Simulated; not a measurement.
# TiO2: the cell at several levels of theory

How does the equilibrium cell of TiO2 (database structure) depend on the functional? It is relaxed with PBE, r2SCAN and PBEsol.

Code: an electronic-structure code. PAW datasets, plane waves, zero pressure. (Simulation; spin polarisation is off.)

**Measured values to compare with.**

From “Hydrogen related defects in titanium dioxide at the interface to palladium”, 2021, arxiv:2112.05953, for a bulk crystal of TiO2: lattice constant a 4.593 Å.

“Phonon quarticity induced by changes in phonon-tracked hybridization during lattice expansion and its stabilization of rutile TiO2”, 2015, arxiv:1502.04667 quotes, for a powder of TiO2 at 300 K: lattice constant c 2.958 Å.

How close the calculation comes is told below.

## (1) Starting point

The symmetry is P4_2/mnm (No. 136, tetragonal); a = 4.600 Å, c = 2.959 Å in the conventional setting, 10.44 Å³ an atom. Ti has 6 O at 1.95–1.98 Å; O has 3 Ti at 1.95–1.98 Å.

The structure in full:

```xyz
6
Lattice="4.5998 0.0000 0.0000 0.0000 4.5998 0.0000 0.0000 0.0000 2.9592" Properties=species:S:1:pos:R:3 pbc="T T T"
Ti    2.2999    2.2999    0.0000
Ti    0.0000    0.0000    1.4796
O     3.2000    3.2000    1.4796
O     3.6997    0.9001    0.0000
O     0.9001    3.6997    0.0000
O     1.3998    1.3998    1.4796
```

## (2) Relaxing with PBE

Input file input.yaml:

```yaml
crystal:
  lattice:
    - [4.5998373239, 0.0, 0.0]
    - [0.0, 4.5998373239, 0.0]
    - [0.0, 0.0, 2.95921356]
  atoms:
    - { symbol: Ti, position: [0.5, 0.5, 0.0] }
    - { symbol: Ti, position: [0.0, 0.0, 0.5] }
    - { symbol: O, position: [0.69567868, 0.69567868, 0.5] }
    - { symbol: O, position: [0.80432132, 0.19567868, 0.0] }
    - { symbol: O, position: [0.19567868, 0.80432132, 0.0] }
    - { symbol: O, position: [0.30432132, 0.30432132, 0.5] }
kpoints:
  mp_grid: { grid: [6, 6, 8] }
hamiltonian:
  xc: pbe
scf:
  occupations: { method: fermi_dirac, width: 0.02 }
relax:
  f_tol: 0.005
  cell: {}
output:
  write_density: true
  write_potential: true
  elf: true
  volumetric_format: npy
```

On the command line:

```console
$ dft run input.yaml --threads 4 --pin off --max-ram 6451MiB --backend cpu --events-out ev --progress --plain --runs-dir out
```

The log of the run:

```text
Warning: RAYON_NUM_THREADS=4 ignored (pool sized by the plan → 4); use --threads N
Engine: dft, aarch64-unknown-linux-gnu
Pseudopotentials: kind: paw
Pseudopotential: Ti, paw, valence charge 12, recommended cutoff 420 eV (normal), Ti.paw
Pseudopotential: O, paw, valence charge 6, recommended cutoff 420 eV (normal), O.paw
Functional definition: PBE
  parameter kappa = 0.804
  parameter beta = 0.06672455060314922
  exchange = pbe_x(kappa = kappa, mu = beta*pi^2/3)
  correlation = pbe_c(beta = beta)
Crystal: 6 atoms, lattice volume = 62.613 Å³
Basis set: ecut = 420 eV, 1217 PW (Γ), exchange–correlation on 64×64×40 points (8 copies of the dense FFT grid, shifted against one another)
Bands: 30, of which v1, the nominal top of the filled ones, is band 24 counted from 1 (23 counted from 0)
Symmetry: 16 space group operations
Space group: P42/mnm (ITA 136), of the structure as read, at distance tolerance 4.0e-5 Å
k-points: 50 of 288
Non-local potential: Ti, projectors of the file, l = 0: 3, l = 1: 2, l = 2: 3, l = 3: 1
Non-local potential: O, projectors of the file, l = 0: 2, l = 1: 2, l = 2: 1
PAW form: soft (Blöchl's): semilocal exchange-correlation on the pseudo side does not see the compensation charge
PAW one-centre angular grid: Ti, 590 points (default); XC on 64 Gauss nodes
PAW one-centre angular grid: O, 110 points (default); XC on 64 Gauss nodes
Initial density: superposition of atomic densities (neutral atoms: chi_scale 0, normalization atom), corrected by the library's trained network
Initial wavefunctions: pseudopotential atomic-orbital guess
Functional: x = pbe(κ = 0.804, μ = 0.2195149727645171), c = pbe(β = 0.06672455060314922)
SCF iter   1: F=—  HF=-7277.286426 eV  |F-HF|=—  |Δ(HF+E_count)|=         —  Δρ=2.14e-3  dr2=1.75e-3  ethr=1.77e-3  ⟨swp⟩=5.7  Hψ=6150  notcnv=0
preconditioner: auto → Resta (q_TF=auto, 2.610 Å⁻¹)  ε∞=9.0  [insulator: Δε(μ)=1.845 eV  Ē_g=9.401 eV  σ=0.020 eV  W_gap=1.00  n_scr=18 (ndim 8)  ℏωp=26.5 eV  f_vac=0.019  D(μ)=0.00/eV (n_scr^D=0)  ε∞_Penn≈9.0]
SCF iter   2: F=—  HF=-7277.287153 eV  |F-HF|=—  |Δ(HF+E_count)|=   7.26e-4  Δρ=1.29e-3  dr2=5.48e-4  ethr=3.65e-6  ⟨swp⟩=2.7  Hψ=3066  notcnv=0  defer=71
SCF iter   3: F=—  HF=-7277.287394 eV  |F-HF|=—  |Δ(HF+E_count)|=   2.42e-4  Δρ=6.36e-4  dr2=1.45e-4  ethr=1.14e-6  ⟨swp⟩=2.0  Hψ=2245  notcnv=0  defer=71
SCF iter   4: F=—  HF=-7277.287538 eV  |F-HF|=—  |Δ(HF+E_count)|=   1.44e-4  Δρ=2.27e-4  dr2=2.36e-5  ethr=3.02e-7  ⟨swp⟩=2.7  Hψ=2289  notcnv=0  defer=71
SCF iter   5: F=—  HF=-7277.287566 eV  |F-HF|=—  |Δ(HF+E_count)|=   2.80e-5  Δρ=4.54e-5  dr2=1.34e-6  ethr=4.91e-8  ⟨swp⟩=2.1  Hψ=2099  notcnv=0  defer=71
SCF iter   6: F=-7277.287567 eV  HF=-7277.287567 eV  |F-HF|=2.72e-8  |Δ(HF+E_count)|=   6.05e-7  Δρ=7.93e-6  dr2=6.22e-8  ethr=2.08e-10  ⟨swp⟩=6.1  Hψ=9353  notcnv=0
SCF 1 converged in 6 iterations: F = -7277.287567 eV  dr2 = 6.22e-8
relax step   1: F+E_penalty+E_count = -7277.28756705 eV  Δ(F+E_penalty+E_count) = +0.000e0 eV  max|allowed force component| = 2.901e-3 eV/Å  Δτ_max = 0.0000 Å  P = +4.246 GPa  Ω = 62.613 Å³  (6 SCF iters, dr2 threshold 1.00e-7 eV, accepted)
Crystal: 6 atoms, lattice volume = 63.448 Å³
Basis set: ecut = 420 eV, 1241 PW (Γ), exchange–correlation on 64×64×40 points (8 copies of the dense FFT grid, shifted against one another)
Initial density: handed on by an earlier stage of this run
Initial wavefunctions: those handed on with the density
iter 1 solved again at ethr=8.34e-6 eV; its pass at ethr=3.10e-3 eV (dr2=4.00e-3 eV) is discarded
SCF iter   1: F=—  HF=-7277.299111 eV  |F-HF|=—  |Δ(HF+E_count)|=         —  Δρ=2.78e-3  dr2=4.22e-3  ethr=8.34e-6  ⟨swp⟩=1.0  Hψ=8080  notcnv=0
preconditioner: auto → Resta (q_TF=auto, 2.604 Å⁻¹)  ε∞=9.0  [insulator: Δε(μ)=1.817 eV  Ē_g=9.320 eV  σ=0.020 eV  W_gap=1.00  n_scr=18 (ndim 8)  ℏωp=26.4 eV  f_vac=0.025  D(μ)=0.00/eV (n_scr^D=0)  ε∞_Penn≈9.0]
SCF iter   2: F=—  HF=-7277.298438 eV  |F-HF|=—  |Δ(HF+E_count)|=   6.74e-4  Δρ=1.42e-3  dr2=1.34e-3  ethr=8.34e-6  ⟨swp⟩=2.0  Hψ=2600  notcnv=0
SCF iter   3: F=—  HF=-7277.298255 eV  |F-HF|=—  |Δ(HF+E_count)|=   1.83e-4  Δρ=5.18e-4  dr2=2.07e-4  ethr=2.79e-6  ⟨swp⟩=2.0  Hψ=2378  notcnv=0
SCF iter   4: F=—  HF=-7277.298289 eV  |F-HF|=—  |Δ(HF+E_count)|=   3.43e-5  Δρ=1.64e-4  dr2=2.41e-5  ethr=4.30e-7  ⟨swp⟩=2.5  Hψ=2271  notcnv=0
SCF iter   5: F=—  HF=-7277.298298 eV  |F-HF|=—  |Δ(HF+E_count)|=   8.87e-6  Δρ=3.47e-5  dr2=8.51e-7  ethr=5.03e-8  ⟨swp⟩=2.0  Hψ=2163  notcnv=0
SCF iter   6: F=-7277.298299 eV  HF=-7277.298299 eV  |F-HF|=2.23e-8  |Δ(HF+E_count)|=   9.76e-7  Δρ=8.09e-6  dr2=5.41e-8  ethr=1.25e-9  ⟨swp⟩=8.1  Hψ=8975  notcnv=0
SCF 2 converged in 6 iterations: F = -7277.298299 eV  dr2 = 5.41e-8
relax step   2: F+E_penalty+E_count = -7277.29829890 eV  Δ(F+E_penalty+E_count) = -1.073e-2 eV  max|allowed force component| = 4.897e-2 eV/Å  Δτ_max = 0.0002 Å  P = +1.116 GPa  Ω = 63.448 Å³  energy of the carried Pulay correction = -3.826e-3 eV  (6 SCF iters, dr2 threshold 6.00e-7 eV, accepted)
Crystal: 6 atoms, lattice volume = 63.810 Å³
iter 1 solved again at ethr=1.72e-6 eV; its pass at ethr=3.10e-3 eV (dr2=8.26e-4 eV) is discarded
SCF iter   1: F=—  HF=-7277.298666 eV  |F-HF|=—  |Δ(HF+E_count)|=         —  Δρ=1.16e-3  dr2=7.47e-4  ethr=1.72e-6  ⟨swp⟩=2.3  Hψ=8046  notcnv=0
preconditioner: auto → Resta (q_TF=auto, 2.602 Å⁻¹)  ε∞=9.0  [insulator: Δε(μ)=1.834 eV  Ē_g=9.297 eV  σ=0.020 eV  W_gap=1.00  n_scr=18 (ndim 8)  ℏωp=26.3 eV  f_vac=0.025  D(μ)=0.00/eV (n_scr^D=0)  ε∞_Penn≈9.0]
SCF iter   2: F=—  HF=-7277.298549 eV  |F-HF|=—  |Δ(HF+E_count)|=   1.17e-4  Δρ=6.11e-4  dr2=2.36e-4  ethr=1.56e-6  ⟨swp⟩=2.0  Hψ=2300  notcnv=0
SCF iter   3: F=—  HF=-7277.298562 eV  |F-HF|=—  |Δ(HF+E_count)|=   1.24e-5  Δρ=2.54e-4  dr2=4.14e-5  ethr=4.92e-7  ⟨swp⟩=2.1  Hψ=1906  notcnv=0
SCF iter   4: F=—  HF=-7277.298560 eV  |F-HF|=—  |Δ(HF+E_count)|=   1.09e-6  Δρ=7.43e-5  dr2=3.87e-6  ethr=8.63e-8  ⟨swp⟩=2.8  Hψ=2392  notcnv=0
SCF iter   5: F=-7277.298562 eV  HF=-7277.298562 eV  |F-HF|=1.96e-7  |Δ(HF+E_count)|=   1.61e-6  Δρ=1.63e-5  dr2=2.01e-7  ethr=1.25e-9  ⟨swp⟩=6.2  Hψ=9400  notcnv=0
SCF 3 converged in 5 iterations: F = -7277.298562 eV  dr2 = 2.01e-7
relax step   3: F+E_penalty+E_count = -7277.29856224 eV  Δ(F+E_penalty+E_count) = -2.633e-4 eV  max|allowed force component| = 2.756e-2 eV/Å  Δτ_max = 0.0030 Å  P = -0.081 GPa  Ω = 63.810 Å³  energy of the carried Pulay correction = -5.464e-3 eV  (5 SCF iters, dr2 threshold 6.00e-7 eV, accepted)
[... 8 lines left out ...]
relax step   4: F+E_penalty+E_count = -7277.29871955 eV  Δ(F+E_penalty+E_count) = -1.573e-4 eV  max|allowed force component| = 5.483e-3 eV/Å  Δτ_max = 0.0018 Å  P = -0.059 GPa  Ω = 63.843 Å³  energy of the carried Pulay correction = -5.618e-3 eV  (4 SCF iters, dr2 threshold 5.94e-7 eV, accepted)
[... 8 lines left out ...]
relax step   5: F+E_penalty+E_count = -7277.29877245 eV  Δ(F+E_penalty+E_count) = -5.289e-5 eV  max|allowed force component| = 1.708e-3 eV/Å  Δτ_max = 0.0003 Å  P = +0.005 GPa  Ω = 63.841 Å³  energy of the carried Pulay correction = -5.615e-3 eV  (4 SCF iters, dr2 threshold 1.70e-7 eV, accepted)
[... 11 lines left out ...]
relax step   6: F+E_penalty+E_count = -7277.30509641 eV  Δ(F+E_penalty+E_count) = -6.324e-3 eV  max|allowed force component| = 1.585e-3 eV/Å  Δτ_max = 0.0000 Å  P = +0.182 GPa  Ω = 63.841 Å³  stress off target by 2.19e-1 GPa  SCF on the basis re-selected at this cell (its energy is not comparable with the rows above)  (7 SCF iters)
[... 10 lines left out ...]
relax step   7: F+E_penalty+E_count = -7277.30486413 eV  Δ(F+E_penalty+E_count) = +2.323e-4 eV  max|allowed force component| = 8.272e-6 eV/Å  Δτ_max = 0.0004 Å  P = +0.006 GPa  Ω = 63.902 Å³  energy of the carried Pulay correction = -2.794e-4 eV  (5 SCF iters, dr2 threshold 1.20e-7 eV, accepted)
iter 1 solved again at ethr=1.01e-8 eV; its pass at ethr=3.10e-3 eV (dr2=4.86e-6 eV) is discarded
SCF iter   1: F=—  HF=-7277.305131 eV  |F-HF|=—  |Δ(HF+E_count)|=         —  Δρ=1.12e-5  dr2=1.51e-8  ethr=1.01e-8  ⟨swp⟩=3.0  Hψ=10274  notcnv=0
preconditioner: auto → Resta (q_TF=auto, 2.601 Å⁻¹)  ε∞=9.0  [insulator: Δε(μ)=1.860 eV  Ē_g=9.304 eV  σ=0.020 eV  W_gap=1.00  n_scr=18 (ndim 8)  ℏωp=26.3 eV  f_vac=0.024  D(μ)=0.00/eV (n_scr^D=0)  ε∞_Penn≈9.0]
SCF iter   2: F=—  HF=-7277.305160 eV  |F-HF|=—  |Δ(HF+E_count)|=   2.97e-5  Δρ=6.11e-6  dr2=7.50e-9  ethr=3.15e-11  ⟨swp⟩=2.2  Hψ=2708  notcnv=0
SCF iter   3: F=—  HF=-7277.305160 eV  |F-HF|=—  |Δ(HF+E_count)|=   8.35e-9  Δρ=2.80e-6  dr2=2.57e-9  ethr=1.56e-11  ⟨swp⟩=2.3  Hψ=2073  notcnv=0
SCF iter   4: F=—  HF=-7277.305160 eV  |F-HF|=—  |Δ(HF+E_count)|=   2.25e-9  Δρ=9.01e-7  dr2=4.84e-10  ethr=5.36e-12  ⟨swp⟩=2.1  Hψ=2161  notcnv=0
SCF iter   5: F=—  HF=-7277.305160 eV  |F-HF|=—  |Δ(HF+E_count)|=  1.57e-10  Δρ=3.14e-7  dr2=7.40e-11  ethr=1.01e-12  ⟨swp⟩=2.0  Hψ=2294  notcnv=0
SCF iter   6: F=-7277.305160 eV  HF=-7277.305160 eV  |F-HF|=1.82e-12  |Δ(HF+E_count)|=  4.27e-11  Δρ=8.41e-8  dr2=5.93e-12  ethr=1.00e-12  ⟨swp⟩=5.3  Hψ=6119  notcnv=0
SCF 8 converged in 6 iterations: F = -7277.305160 eV  dr2 = 5.93e-12
relax step   8: F+E_penalty+E_count = -7277.30516049 eV  Δ(F+E_penalty+E_count) = -2.964e-4 eV  max|allowed force component| = 3.191e-6 eV/Å  Δτ_max = 0.0000 Å  P = +0.009 GPa  Ω = 63.902 Å³  stress off target by 1.31e-2 GPa  SCF on the basis re-selected at this cell (its energy is not comparable with the rows above)  (6 SCF iters)
basis re-selected at this cell: Δ(F+E_penalty+E_count) = -2.964e-4 eV, ΔP = +0.003 GPa vs the last step (what re-selecting the basis moved, of the pressure what is left beyond the Pulay correction that the steps carried, after the strain that the cell walked since its last selection, with what the two solves' SCF thresholds leave and, on support functions, any second-order correction that the steps lacked; it is no measure of the basis error at this ecutwfc). This SCF's stress stands 1.31e-2 GPa from its target on what of the cell is left free (relax.cell.stress_tol is 5.00e-2 GPa) and its largest allowed force component is 3.19e-6 eV/Å (relax.f_tol is 5.00e-3 eV/Å): within both
SCF converged after 6 iterations
Free energy (F): -7277.305160 eV
Harris-Foulkes:  -7277.305160 eV  (|F-HF|=1.82e-12)
Internal energy: -7277.305160 eV  (E = F + TS)
E sigma→0 (E₀):  -7277.305160 eV
Fermi energy:    9.684369 eV
--- Per-component energies (eV) ---
  E_band       = -406.870447
  E_kinetic    = 1244.038019
  E_local      = -3130.424445  (includes V_loc(G=0)·N_el)
  E_nonlocal   = 196.260744
  E_hartree    = 1190.698595
  E_xc         = -492.100345
  E_vxc        = -623.172692  (∫ρ·V_xc dr)
  E_paw        = -2721.453200  (= ΣΔE_a)
  E_vpaw       = -474.979619  (= ΣTr[D̂ρ^β])
  E_aug_tail   = 0.010243  (compensation charges beyond the density's cutoff)
  E_ewald      = -3564.334772
  E_smearing   = -0.000000  (= −TS)
  E_closure    = 0.000000  (closes the sum)
  Σ components = -7277.305160   (vs F -7277.305160, Δ=0.00e0)
--- Forces (eV/Å), atoms counted from 1 ---
  atom   1  Ti     0.00000000     0.00000000     0.00000000
  atom   2  Ti    -0.00000000    -0.00000000     0.00000000
  atom   3  O     -0.00000319    -0.00000319     0.00000000
  atom   4  O      0.00000319    -0.00000319     0.00000000
  atom   5  O     -0.00000319     0.00000319     0.00000000
  atom   6  O      0.00000319     0.00000319     0.00000000
  max |Σ_I F_I| component: 4.55e-18 eV/Å
--- Stress (GPa, compression-positive) ---
        0.013091       0.000000       0.000000
        0.000000       0.013091       0.000000
        0.000000       0.000000       0.002047
  P = ⅓ Tr σ = 0.0094 GPa (0.094 kbar)
--- Band table (eV; the first three rows and the last of 50) ---
  k-point 0: bands = ["-48.1379", "-48.1230", "-24.4355", "-24.4355", "-24.2843", "-24.2843", "-24.2429", "-24.2125", "-9.3141", "-8.1843", "-7.4966", "-7.4966", "3.1222", "3.5574", "4.0269", "5.0560", "5.0560", "6.2578", "6.2578", "6.8792", "8.1003", "8.3344", "8.3344", "8.7614", "10.6209", "10.9056", "11.1739", "11.2498", "11.2498", "13.0012"]
  k-point 1: bands = ["-48.1316", "-48.1179", "-24.4191", "-24.4191", "-24.3070", "-24.2813", "-24.2813", "-24.2797", "-9.1568", "-8.0955", "-7.5688", "-7.5688", "3.3456", "3.7256", "4.2039", "4.8820", "4.8820", "6.4211", "6.5682", "6.5682", "7.4835", "8.0342", "8.0342", "8.6978", "10.9797", "11.0471", "11.0682", "11.4382", "11.4382", "13.1167"]
  k-point 2: bands = ["-48.1161", "-48.1056", "-24.4585", "-24.4391", "-24.3776", "-24.3776", "-24.2755", "-24.2755", "-8.7499", "-7.9023", "-7.7425", "-7.7425", "3.9152", "4.1323", "4.7207", "4.7601", "4.7601", "5.5314", "6.3635", "7.0272", "7.0272", "7.3198", "7.3198", "8.3549", "10.9648", "11.2872", "11.5664", "11.8511", "11.8511", "12.7629"]
  k-point 49: bands = ["-48.0912", "-48.0912", "-24.6611", "-24.6611", "-24.3011", "-24.3011", "-24.2874", "-24.2874", "-8.0710", "-8.0710", "-7.7862", "-7.7862", "4.2019", "4.2019", "4.3035", "4.3035", "5.3276", "5.3276", "6.0561", "6.0561", "7.5535", "7.5535", "8.0953", "8.0953", "11.3171", "11.3171", "11.9310", "11.9310", "11.9663", "11.9663"]
--- Relaxed structure (6 steps of the walk, 6 accepted, 2 SCFs on fresh bases) ---
  F+E_penalty+E_count = -7277.30516049 eV   max|allowed force component| = 3.191e-6 eV/Å   (the final SCF, on the basis selected at the relaxed cell)
  cell:  # Å, volume = 63.9021 Å³
    - [4.643296525182624, 4.601398335115517e-34, 0.0]
    - [4.601398335115517e-34, 4.643296525182624, 0.0]
    - [0.0, 0.0, 2.963889908275896]
  atoms:
    - { symbol: Ti, position: [0.5, 0.5, 0.0] }
    - { symbol: Ti, position: [-8.83891724973756e-21, 1.6695732582837615e-20, 0.5] }
    - { symbol: O, position: [0.6948714094607994, 0.6948714094607994, 0.5] }
    - { symbol: O, position: [0.8051285905392005, 0.19487140946079948, 0.0] }
    - { symbol: O, position: [0.19487140946079948, 0.8051285905392005, 0.0] }
    - { symbol: O, position: [0.30512859053920055, 0.30512859053920055, 0.5] }
```

Wall time 9.2 s (4 threads of Arm Neoverse V2, shared host); peak memory 0.42 GiB.

Ionic steps:

| step | energy change (meV/atom) | largest force (eV/Å) | pressure (GPa) | volume (Å³/atom) |
| --- | --- | --- | --- | --- |
| 1 | 0.0 | 0.0029 | 4.25 | 10.435 |
| 2 | -1.8 | 0.0490 | 1.12 | 10.575 |
| 3 | -1.8 | 0.0276 | -0.08 | 10.635 |
| 4 | -1.9 | 0.0055 | -0.06 | 10.640 |
| 5 | -1.9 | 0.0017 | 0.01 | 10.640 |
| 6 | -2.9 | 0.0016 | 0.18 | 10.640 |
| 7 | -2.9 | 0.0000 | 0.01 | 10.650 |
| 8 | -2.9 | 0.0000 | 0.01 | 10.650 |

Step 6 solves the same cell on a plane-wave basis chosen anew, so the energy can jump there without a move.

The table lists every geometry solved, with passes on a fresh basis, whose energies don't compare exactly with the rows above.

|  | before | after | change |
| --- | --- | --- | --- |
| a (Å) | 4.600 | 4.643 | +0.94 % |
| c (Å) | 2.959 | 2.964 | +0.16 % |
| volume (Å³/atom) | 10.435 | 10.650 | +2.06 % |
| shortest distance (Å) | 1.952 | 1.958 | +0.32 % |
| space group | P4_2/mnm | P4_2/mnm | same |

Density in a lattice plane of the grid's cell (edges 4.64 and 4.64 Å, at 0.000 of the third edge), which holds Ti and O.

Values in e/Å³, 12 rows by 12 columns:
```
 0.34  1.10  2.65  2.11  0.61  0.14  0.04  0.04  0.06  0.10  0.13  0.15
 0.49  2.65  6.94  6.00  1.44  0.26  0.08  0.05  0.06  0.06  0.07  0.13
 0.39  2.11  6.00  5.02  1.33  0.32  0.15  0.11  0.10  0.08  0.06  0.10
 0.17  0.61  1.44  1.33  0.69  0.75  1.13  0.58  0.19  0.10  0.06  0.06
 0.06  0.14  0.26  0.32  0.75  4.51  7.41  4.36  0.58  0.11  0.05  0.04
 0.03  0.04  0.08  0.15  1.13  7.41 10.00  7.41  1.13  0.15  0.08  0.04
 0.06  0.04  0.05  0.11  0.58  4.36  7.41  4.51  0.75  0.32  0.26  0.14
 0.17  0.06  0.06  0.10  0.19  0.58  1.13  0.75  0.69  1.33  1.44  0.61
 0.39  0.10  0.06  0.08  0.10  0.11  0.15  0.32  1.33  5.02  6.00  2.11
 0.49  0.13  0.07  0.06  0.06  0.05  0.08  0.26  1.44  6.00  6.94  2.65
 0.34  0.15  0.13  0.10  0.06  0.04  0.04  0.14  0.61  2.11  2.65  1.10
 0.24  0.34  0.49  0.39  0.17  0.06  0.03  0.06  0.17  0.39  0.49  0.34
```
Columns run along the first of these edges and rows up along the second, over one cell in 12 and 12 even steps from the bottom left corner. Atoms in the plane (fractional): Ti at (0.50, 0.50), O at (0.81, 0.19), O at (0.19, 0.81).

ELF in the same plane.

Ten even steps from '0' (0.00) to '9' (0.83):
```
257999998530000012343211
589988999851000000011112
799855799862000000000013
899743699952000000000014
799976899731000000000014
689999997311110000000002
468999963245654200000001
135777522577677520000000
012332114773136740000000
000000014750005741000000
000000004763137741123321
100000002577677522577753
410000000245654236999986
620000000001111379999998
741000000000013799867999
841000000000025999634799
731000000000026899755899
521111000000015899988998
211234321000003589999975
124678764200000246787642
```
Columns run along the first of these edges and rows up along the second, over one cell in 24 and 20 even steps from the bottom left corner. Atoms in the plane (fractional): Ti at (0.50, 0.50), O at (0.81, 0.19), O at (0.19, 0.81).

Both are smooth fields of the valence electrons: close to the nuclei they are not physical.

The highest ELF values outside the cores: 0.83 in the shell around O, 0.6 Å from O.

[end of part 1 of 3]
